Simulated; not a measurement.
# LiPd: a minimum-energy path by PAW and LAPW

How high is the barrier in LiPd when atoms 2 slide by one cell vector a? Run with PAW and LAPW; the cell is small, so the move is collective. Both runs start alike, so that frozen cores can be judged against all electrons.

All numbers below are computed with an electronic-structure code (DFT PBEsol, scalar-relativistic).

**1. The system as given**

The cell holds 2 atoms (LiPd): a = 2.767 Å, b = 2.767 Å, c = 4.131 Å, α = 90.00°, β = 90.00°, γ = 120.00°.

As a file:

```cif
data_structure
_symmetry_space_group_name_H-M 'P 1'
_symmetry_Int_Tables_number 1
_cell_length_a 2.7673
_cell_length_b 2.7673
_cell_length_c 4.1306
_cell_angle_alpha 90.000
_cell_angle_beta 90.000
_cell_angle_gamma 120.000
_cell_volume 27.39
loop_
_atom_site_label
_atom_site_type_symbol
_atom_site_fract_x
_atom_site_fract_y
_atom_site_fract_z
_atom_site_occupancy
Li1 Li 0.00000 0.00000 0.00000 1
Pd1 Pd 0.33333 0.66667 0.50000 1
```

The cell comes from a crystallographic database entry that wasn't checked; take it as a given geometry, which may be far from equilibrium.

**2. Frozen-core PAW**

The input, input.yaml:

```yaml
crystal:
  lattice:
    - [2.7673, 0.0, 0.0]
    - [-1.38365, 2.3965520999, 0.0]
    - [0.0, 0.0, 4.1306]
  atoms:
    - { symbol: Li, position: [0.0, 0.0, 0.0] }
    - { symbol: Pd, position: [0.3333333333, 0.6666666667, 0.5] }
kpoints:
  mp_grid: { grid: [9, 9, 6] }
scf:
  occupations: { method: fermi_dirac, width: 0.05 }
hamiltonian:
  xc: pbesol
  pseudopotentials: { kind: paw }
output:
  forces: true
neb:
  images: 5
  f_tol: 0.05
  max_iterations: 40
  relax_end_points: true
  final_atoms:
    - { symbol: Li, position: [0.0, 0.0, 0.0] }
    - { symbol: Pd, position: [1.3333333333, 0.6666666667, 0.5] }
```

Launch:

```console
$ dft run input.yaml --threads 4 --pin off --max-ram 4096MiB --backend cpu --events-out ev --progress --plain --runs-dir out
```

What it wrote, cut to the lines that bear on the results:

```text
Warning: neb: disabling space-group detection — the band's intermediate images generally break the endpoint symmetry, so no spatial operation reduces the k-mesh or symmetrises the density, except that a semilocal band can use its path's symmetry ahead of convergence; time reversal is [...]
Warning: between the path's two end points as given, atom 1 moves 2.767 Å, but a periodic copy of its final position lies 0.000 Å from its initial position (atoms with a nearer copy: 1). The path is placed between the positions as given. If the final geometry was wrapped back into the [...]
Pseudopotentials: kind: paw
Pseudopotential: Li, paw, valence charge 3, recommended cutoff 420 eV (normal)
Pseudopotential: Pd, paw, valence charge 18, recommended cutoff 420 eV (normal)
Functional definition: PBEsol
[...]
parallel-image band execution: 4 concurrent image workers
NEB image 0
Crystal: 2 atoms, lattice volume = 27.394 Å³
Basis set: ecut = 420 eV, 553 PW (Γ), exchange–correlation on 40×40×60 points (8 copies of the dense FFT grid, shifted against one another)
Bands: 15, of which v1, the nominal top of the filled ones, is band 11 counted from 1 (10 counted from 0)
Symmetry: 1 space group operations
k-points: 244 of 486 (time reversal used)
[...]
SCF iter   1: F=—  HF=-7110.469601 eV  |F-HF|=—  |Δ(HF+E_count)|=         —  Δρ=6.78e-3  dr2=1.18e-2  ethr=1.77e-3  ⟨swp⟩=5.8  Hψ=19668  notcnv=0
[...]
NSCF: frozen V_eff on 244 k-points
NEB image 6
[...]
NSCF: frozen V_eff on 244 k-points
NEB end point (image 0): max|allowed force component| = 1.893e-5 eV/Å (the criterion of neb.relax_end_points is 1.000e-2)
NEB end point (image 6): max|allowed force component| = 1.889e-5 eV/Å (the criterion of neb.relax_end_points is 1.000e-2)
NEB image 0, for its relaxation
[...]
NEB image 0, for its relaxation
[...]
NEB image 0, for its relaxation
[...]
NEB image 0, for its relaxation
[...]
NEB image 0, for its relaxation
SCF iter   1: F=—  HF=-7110.467085 eV  |F-HF|=—  |Δ(HF+E_count)|=         —  Δρ=2.80e-3  dr2=9.55e-4  ethr=4.54e-5  ⟨swp⟩=6.0  Hψ=17535  notcnv=0  defer=57
```

**3. More of the same log: atoms 2 slide by one cell vector a**

Output, continued, cut to the lines that bear on the results:

```text
[...]
SCF iter   2: F=—  HF=-7110.466777 eV  |F-HF|=—  |Δ(HF+E_count)|=   3.08e-4  Δρ=1.18e-3  dr2=1.22e-4  ethr=4.55e-6  ⟨swp⟩=1.9  Hψ=6778  notcnv=0  defer=57
[...]
NEB image 0, for its relaxation
[...]
NEB image 0, for its relaxation
[...]
NEB image 0, for its relaxation
[...]
NEB image 0
[...]
NSCF: frozen V_eff on 244 k-points
NEB end point (image 0): relaxed in 50 SCF iterations, 0.000000 eV lower, largest move of an atom 0.000 Å; tested for a saddle point, 0 escaped on the way
NEB image 6, for its relaxation
[...]
NEB image 6, for its relaxation
[...]
NEB image 6, for its relaxation
[...]
NEB image 6, for its relaxation
[...]
NEB image 6, for its relaxation
[...]
NEB image 6, for its relaxation
[...]
SCF iter   2: F=—  HF=-7110.466461 eV  |F-HF|=—  |Δ(HF+E_count)|=   1.27e-4  Δρ=8.16e-4  dr2=6.95e-5  ethr=2.24e-6  ⟨swp⟩=1.0  Hψ=5612  notcnv=0  defer=60
```

**4. The log goes on: atoms 2 slide by one cell vector a**

The log, continued, cut to the lines that bear on the results:

```text
SCF iter   3: F=—  HF=-7110.466456 eV  |F-HF|=—  |Δ(HF+E_count)|=   4.17e-6  Δρ=2.44e-4  dr2=2.21e-5  ethr=3.31e-7  ⟨swp⟩=2.0  Hψ=4917  notcnv=0  defer=60
[...]
NEB image 6, for its relaxation
[...]
NEB image 6, for its relaxation
[...]
NEB image 6
[...]
NSCF: frozen V_eff on 244 k-points
NEB end point (image 6): relaxed in 50 SCF iterations, 0.000000 eV lower, largest move of an atom 0.000 Å; tested for a saddle point, 0 escaped on the way
NEB image 1
Symmetry: 2 space group operations
k-points: 164 of 486 (time reversal used)
[...]
NEB image 2
[...]
NEB image 3
[...]
NEB image 4
[...]
NEB image 5
[...]
SCF iter   6: F=-7110.378940 eV  HF=-7110.378940 eV  |F-HF|=6.60e-10  |Δ(HF+E_count)|=   3.42e-9  Δρ=2.06e-6  dr2=8.88e-10  ethr=4.90e-11  ⟨swp⟩=1.5  Hψ=7379  notcnv=0
[...]
  climbing image's point = a first-order saddle point (lowest curvatures found: -1.02 and 4.09 eV/Å²)
  energies are F+E_penalty+E_count in eV, relative to image 0
  image     s (Å)  Δ vs image 0  max|band force component| (eV/Å)
      0    0.0000      0.000000                                 —
      1    0.4178      0.067587                          2.031e-2
      2    0.8354      0.046110                          3.296e-2
      3    1.2527      0.018767                          1.175e-2
  *   4    1.6697      0.078036                          1.141e-2
      5    1.9461      0.042153                          2.615e-2
      6    2.2225     -0.000000                                 —
  saddle-point geometry (image 4):
  cell:  # Å, volume = 27.3941 Å³
    - [2.7673, 0.0, 0.0]
    - [-1.38365, 2.3965520999, 0.0]
    - [0.0, 0.0, 4.1306]
  atoms:
    - { symbol: Li, position: [-0.003713368809849134, 0.08207982390251818, 3.345346112042879e-18] }
    - { symbol: Pd, position: [1.0037133687765156, 0.5845868427974819, 0.5] }
```

It took 1.7 min on 4 threads of Arm Neoverse V2, shared host; peak memory 1.1 GiB.

**5. The band, image by image**

Images 0 and 6 are the ends. Energies count from image 0; the path length is the program's own measure over all atoms.

| image | path (Å) | energy (eV) | Li1 x y z (Å) | Pd2 x y z (Å) | band force (eV/Å) |
| --- | --- | --- | --- | --- | --- |
| 0 | 0.000 | 0.0000 | 0.00 0.00 0.00 | 0.00 1.60 2.07 | - |
| 1 | 0.418 | 0.0676 | -0.02 0.15 0.00 | 0.48 1.44 2.07 | 0.020 |
| 2 | 0.835 | 0.0461 | -0.05 0.30 0.00 | 0.97 1.29 2.07 | 0.033 |
| 3 | 1.253 | 0.0188 | -0.11 0.35 0.00 | 1.49 1.24 2.07 | 0.012 |
| 4* | 1.670 | 0.0780 | -0.12 0.20 0.00 | 1.97 1.40 2.07 | 0.011 |
| 5 | 1.946 | 0.0422 | -0.06 0.09 0.00 | 2.36 1.51 2.07 | 0.026 |
| 6 | 2.222 | 0.0000 | 0.00 0.00 0.00 | 2.77 1.60 2.07 | - |

The star marks the climbing image.

image, energy (eV) and a bar:
```
        0      0.000 
        1      0.068 ##########################
        2      0.046 ##################
        3      0.019 #######
        4      0.078 ##############################
        5      0.042 ################
        6      0.000
```

The top of the band by iteration:

| iteration | highest image above image 0 (eV) | largest band force (eV/Å) |
| --- | --- | --- |
| 1 | 0.3805 | 0.888 |
| 2 | 0.2035 | 0.721 |
| 3 | 0.0662 | 0.239 |
| 4 | 0.0780 | 0.033 |
| 5 | 0.0780 | 0.033 |

The band as a trajectory file:

```xyz
2
Lattice="2.767 0.000 0.000 -1.384 2.397 0.000 0.000 0.000 4.131" Properties=species:S:1:pos:R:3 pbc="T T T" image=0 dE=0.0000
Li    0.000    0.000    0.000
Pd    0.000    1.598    2.065
2
Lattice="2.767 0.000 0.000 -1.384 2.397 0.000 0.000 0.000 4.131" Properties=species:S:1:pos:R:3 pbc="T T T" image=1 dE=0.0676
Li   -0.022    0.153    0.000
Pd    0.483    1.445    2.065
2
Lattice="2.767 0.000 0.000 -1.384 2.397 0.000 0.000 0.000 4.131" Properties=species:S:1:pos:R:3 pbc="T T T" image=2 dE=0.0461
Li   -0.045    0.304    0.000
Pd    0.968    1.293    2.065
2
Lattice="2.767 0.000 0.000 -1.384 2.397 0.000 0.000 0.000 4.131" Properties=species:S:1:pos:R:3 pbc="T T T" image=3 dE=0.0188
Li   -0.105    0.354    0.000
Pd    1.489    1.243    2.065
2
Lattice="2.767 0.000 0.000 -1.384 2.397 0.000 0.000 0.000 4.131" Properties=species:S:1:pos:R:3 pbc="T T T" image=4 dE=0.0780
Li   -0.124    0.197    0.000
Pd    1.969    1.401    2.065
2
Lattice="2.767 0.000 0.000 -1.384 2.397 0.000 0.000 0.000 4.131" Properties=species:S:1:pos:R:3 pbc="T T T" image=5 dE=0.0422
Li   -0.058    0.091    0.000
Pd    2.364    1.506    2.065
2
Lattice="2.767 0.000 0.000 -1.384 2.397 0.000 0.000 0.000 4.131" Properties=species:S:1:pos:R:3 pbc="T T T" image=6 dE=0.0000
Li    0.000    0.000    0.000
Pd    2.767    1.598    2.065
```

**6. Full-potential LAPW**

Changes to input.yaml since step 2:

```diff
@@ -14,3 +14,3 @@
   xc: pbesol
-  pseudopotentials: { kind: paw }
+  pseudopotentials: { kind: all_electron, lapw: { basis_error: 0.001 } }
 output:
```

Launch:

```console
$ dft run input.yaml --threads 4 --pin off --max-ram 4096MiB --backend cpu --events-out ev --progress --plain --runs-dir out
```

What it wrote, cut to the lines that bear on the results:

```text
Warning: neb: disabling space-group detection — the band's intermediate images generally break the endpoint symmetry, so no spatial operation reduces the k-mesh or symmetrises the density, except that a semilocal band can use its path's symmetry ahead of convergence; time reversal is [...]
Warning: between the path's two end points as given, atom 1 moves 2.767 Å, but a periodic copy of its final position lies 0.000 Å from its initial position (atoms with a nearer copy: 1). The path is placed between the positions as given. If the final geometry was wrapped back into the [...]
LAPW: plane waves up to 8.600 Å⁻¹, error target 1.0e-3 eV per atom; small_component_spin mean_spin; Li in spheres of 1.191 Å, 3 of its electrons in bands, Dirac shells []; Pd in spheres of 1.342 Å, 28 of its electrons in bands, Dirac shells []
[...]
Pseudopotentials: kind: all_electron
Pseudopotential: Li, LAPW, valence charge 3, Koelling and Harmon's equation, gaussian nucleus
Pseudopotential: Pd, LAPW, valence charge 28, Koelling and Harmon's equation, gaussian nucleus
[... 1 set-up line as earlier in the session ...]
[...]
parallel-image band execution: 4 concurrent image workers
[...]
[... 1 set-up line as earlier in the session ...]
k-points: 244 of 486 (time reversal used)
[...]
SCF iter   1: F=—  HF=-137447.173368 eV  |F-HF|=—  |Δ(HF+E_count)|=         —  Δρ=1.12e-1  dr2=6.76e0  ethr=2.18e-2  ⟨swp⟩=2.0  Hψ=26992  notcnv=0
[...]
the basis was enlarged: its passes take 38.8 KiB over the memory plan, 4 of 4 planned eigensolver slots
[...]
NSCF: frozen V_eff on 244 k-points
the basis was enlarged: its passes take 38.8 KiB over the memory plan, 4 of 4 planned eigensolver slots
NEB image 6
[...]
the basis was enlarged: its passes take 38.8 KiB over the memory plan, 4 of 4 planned eigensolver slots
[...]
NSCF: frozen V_eff on 244 k-points
the basis was enlarged: its passes take 38.8 KiB over the memory plan, 4 of 4 planned eigensolver slots
NEB end point (image 0): max|allowed force component| = 3.920e-6 eV/Å (the criterion of neb.relax_end_points is 1.000e-2)
NEB end point (image 6): max|allowed force component| = 4.294e-6 eV/Å (the criterion of neb.relax_end_points is 1.000e-2)
NEB image 0, for its relaxation
[...]
NEB image 0, for its relaxation
[...]
NEB image 0, for its relaxation
[...]
NEB image 0, for its relaxation
[...]
NEB image 0, for its relaxation
[...]
SCF iter   3: F=—  HF=-137444.313879 eV  |F-HF|=—  |Δ(HF+E_count)|=   1.30e-6  Δρ=3.97e-5  dr2=8.30e-7  ethr=1.01e-8  ⟨swp⟩=2.0  Hψ=13315  notcnv=0
```

**7. More of the same log: atoms 2 slide by one cell vector a, LAPW in place of PAW files**

Output, continued, cut to the lines that bear on the results:

```text
SCF iter   4: F=—  HF=-137444.313879 eV  |F-HF|=—  |Δ(HF+E_count)|=   2.94e-7  Δρ=2.11e-5  dr2=1.78e-7  ethr=2.68e-9  ⟨swp⟩=2.0  Hψ=13315  notcnv=0
[...]
NEB image 0, for its relaxation
[...]
NEB image 0, for its relaxation
[...]
NEB image 0, for its relaxation
[...]
NEB image 0
[...]
NSCF: frozen V_eff on 244 k-points
the basis was enlarged: its passes take 38.8 KiB over the memory plan, 4 of 4 planned eigensolver slots
NEB end point (image 0): relaxed in 51 SCF iterations, 0.000000 eV lower, largest move of an atom 0.000 Å; tested for a saddle point, 0 escaped on the way
NEB image 6, for its relaxation
[...]
NEB image 6, for its relaxation
[...]
NEB image 6, for its relaxation
[...]
NEB image 6, for its relaxation
[...]
NEB image 6, for its relaxation
[...]
NEB image 6, for its relaxation
[...]
NEB image 6, for its relaxation
[...]
SCF iter   4: F=—  HF=-137444.313577 eV  |F-HF|=—  |Δ(HF+E_count)|=   1.56e-6  Δρ=3.23e-5  dr2=3.19e-7  ethr=2.03e-8  ⟨swp⟩=2.0  Hψ=13315  notcnv=0
```

**8. The log goes on: atoms 2 slide by one cell vector a, LAPW in place of PAW files**

The log, continued, cut to the lines that bear on the results:

```text
SCF iter   5: F=—  HF=-137444.313578 eV  |F-HF|=—  |Δ(HF+E_count)|=   4.51e-7  Δρ=3.46e-5  dr2=7.41e-7  ethr=1.03e-9  ⟨swp⟩=2.1  Hψ=13339  notcnv=0
[...]
NEB image 6, for its relaxation
[...]
NEB image 6
[...]
NSCF: frozen V_eff on 244 k-points
the basis was enlarged: its passes take 38.8 KiB over the memory plan, 4 of 4 planned eigensolver slots
NEB end point (image 6): relaxed in 51 SCF iterations, 0.000000 eV lower, largest move of an atom 0.000 Å; tested for a saddle point, 0 escaped on the way
NEB image 1
[... 1 set-up line as earlier in the session ...]
k-points: 164 of 486 (time reversal used)
[...]
the basis was enlarged: its passes take 156.5 KiB over the memory plan, 1 of 1 planned eigensolver slots
[...]
NEB image 2
[...]
the basis was enlarged: its passes take 192.0 KiB over the memory plan, 1 of 1 planned eigensolver slots
[...]
NEB image 3
[...]
  climbing image's point = a first-order saddle point (lowest curvatures found: -1.02 and 4.10 eV/Å²)
  energies are F+E_penalty+E_count in eV, relative to image 0
  image     s (Å)  Δ vs image 0  max|band force component| (eV/Å)
      0    0.0000      0.000000                                 —
      1    0.2764      0.042112                          2.617e-2
  *   2    0.5527      0.077985                          1.140e-2
      3    0.9697      0.018750                          1.160e-2
      4    1.3870      0.046073                          3.290e-2
      5    1.8046      0.067539                          2.029e-2
      6    2.2224      0.000000                                 —
  saddle-point geometry (image 2):
  cell:  # Å, volume = 27.3941 Å³
    - [2.7673, 0.0, 0.0]
    - [-1.38365, 2.3965520999, 0.0]
    - [0.0, 0.0, 4.1306]
  atoms:
    - { symbol: Li, position: [0.08579705198891238, 0.08207190298914846, 9.878836738486249e-18] }
    - { symbol: Pd, position: [0.5808696146444209, 0.5845947637108515, 0.5] }
```

Run time: 9.5 min. Hardware: 4 threads of Arm Neoverse V2, shared host; peak memory 2.8 GiB.

**9. Images and barrier**

The 5 inner images lie between the fixed ends 0 and 6. Energy is taken from image 0, and the path length is the program's own coordinate along the band.

| image | path (Å) | energy (eV) | Li1 x y z (Å) | Pd2 x y z (Å) | band force (eV/Å) |
| --- | --- | --- | --- | --- | --- |
| 0 | 0.000 | 0.0000 | 0.00 0.00 0.00 | 0.00 1.60 2.07 | - |
| 1 | 0.276 | 0.0421 | 0.06 0.09 0.00 | 0.40 1.51 2.07 | 0.026 |
| 2* | 0.553 | 0.0780 | 0.12 0.20 0.00 | 0.80 1.40 2.07 | 0.011 |
| 3 | 0.970 | 0.0187 | 0.11 0.35 0.00 | 1.28 1.24 2.07 | 0.012 |
| 4 | 1.387 | 0.0461 | 0.05 0.30 0.00 | 1.80 1.29 2.07 | 0.033 |
| 5 | 1.805 | 0.0675 | 0.02 0.15 0.00 | 2.28 1.44 2.07 | 0.020 |
| 6 | 2.222 | 0.0000 | 0.00 0.00 0.00 | 2.77 1.60 2.07 | - |

The star marks the climbing image.

image, energy (eV) and a bar:
```
        0      0.000 
        1      0.042 ################
        2      0.078 ##############################
        3      0.019 #######
        4      0.046 ##################
        5      0.068 ##########################
        6      0.000
```

**10. Results**

| quantity | value |
| --- | --- |
| PAW: barrier forwards | 0.078 eV |
| PAW: barrier backwards | 0.078 eV |
| PAW: second end relative to first | 0.000 eV |
| PAW: highest image | 4 of 0 to 6, climbing |
| PAW: band iterations | 5 |
| LAPW: barrier forwards | 0.078 eV |
| LAPW: barrier backwards | 0.078 eV |
| LAPW: second end relative to first | 0.000 eV |
| LAPW: highest image | 2 of 0 to 6, climbing |
| LAPW: band iterations | 5 |

In words: PAW: The top lies 0.078 eV above the first end, or 3 kT at room temperature. The two ends lie within 1 meV of each other. Image 3 sits in a dip between two rises: the path passes through another minimum, and each half would need a band of its own. One curvature at the top is negative and the next is not: a first-order saddle point. LAPW: Along this path the system climbs 0.078 eV from the first end (3 kT at 300 K). The highest points differ by 0 meV between the methods. Since every periodic image moves, this is not the barrier of a lone defect. LAPW took about 6 times as long as PAW (9.5 min against 1.7 min, on a shared host and with the outputs that each input asks for).
